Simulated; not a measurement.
ScS (space group Fm-3m) relaxed with several functionals (plane waves to 420 eV, scalar-relativistic PAW, no spin-orbit coupling, symmetry kept). The database cell has 17.23 Å³/atom; its temperature or method isn't stated, so the comparison with it is no error of the functional. No moments.

```
functional conventional cell V (Å³/atom) against the database cell (%) gap on mesh (eV) largest moment (μB)
       PBE  a = 5.218 Å, b = 5.218 Å, c = 5.218 Å, α = 90.00°, β = 90.00°, γ = 90.00°        17.76                            3.0              0.00                 0.00
       LDA  a = 5.099 Å, b = 5.099 Å, c = 5.099 Å, α = 90.00°, β = 90.00°, γ = 90.00°        16.57                           -3.9              0.00                 0.00
PBE+D3(BJ) a = 5.148 Å, b = 5.148 Å, c = 5.148 Å, α = 90.00°, β = 90.00°, γ = 90.00°        17.06                           -1.0              0.00                 0.00
```

Spin polarisation was left out, and a magnetic state may lie lower.

Time and hardware: 3 of the runs behind this (inputs of 2 atoms) took 13 to 17 s of wall time each, on one thread of Arm Neoverse V1. The hosts were shared, and the program was a development build.
